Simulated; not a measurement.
Runs of the program on LiCl. It takes space group Fm-3m (No. 225, cubic). The conventional cell has a = 5.130 Å, b = 5.130 Å, c = 5.130 Å, α = 90.00°, β = 90.00°, γ = 90.00°. Around Cl (site symmetry m-3m) lie 6 Li at 2.56 Å. Li (site symmetry m-3m) is surrounded by 6 Cl at 2.56 Å.

| task | level | potentials or basis | k mesh | cutoff (eV) | basis error allowed | gap on the mesh (eV) | pressure (GPa) |
| --- | --- | --- | --- | --- | --- | --- | --- |
| band structure | r2SCAN | all-electron LAPW, scalar-relativistic | 9 × 9 × 9 | 161 | 0.001 eV/atom | (a) | -0.4 |
| single point | PBE0 | all-electron PAW datasets made for the crystal | 6 × 6 × 6 | 220 | - | 8.44 | -0.4 |
| single point | HSE06 | all-electron PAW datasets made for the crystal | 6 × 6 × 6 | 220 | - | (b) | -0.3 |
| band structure | PBEsol | all-electron LAPW, scalar-relativistic | 9 × 9 × 9 | 160 | 0.001 eV/atom | 6.12 | -1.3 |

Alike in all rows: no spin polarisation; cell as given; smearing fermi-dirac 0.05 eV.

Problem. Fill in the values left out.

Solution. (a) 7.23; (b) 7.72.

A k mesh can miss the band edges.

The runs don't all hold the same shells in valence.

Runs at the PBE level aren't shown here.

Wall time of the runs with 2 atoms in the input: PBEsol band structure, 4.6 s; r2SCAN band structure, 5.6 s; PBE0 single point, 32 s; HSE06 single point, 32 s. They ran on one thread of Intel Xeon Platinum 8259CL (Skylake/Cascade Lake). Each time covers all that its run computed. The hosts were shared, and the program was a development build.
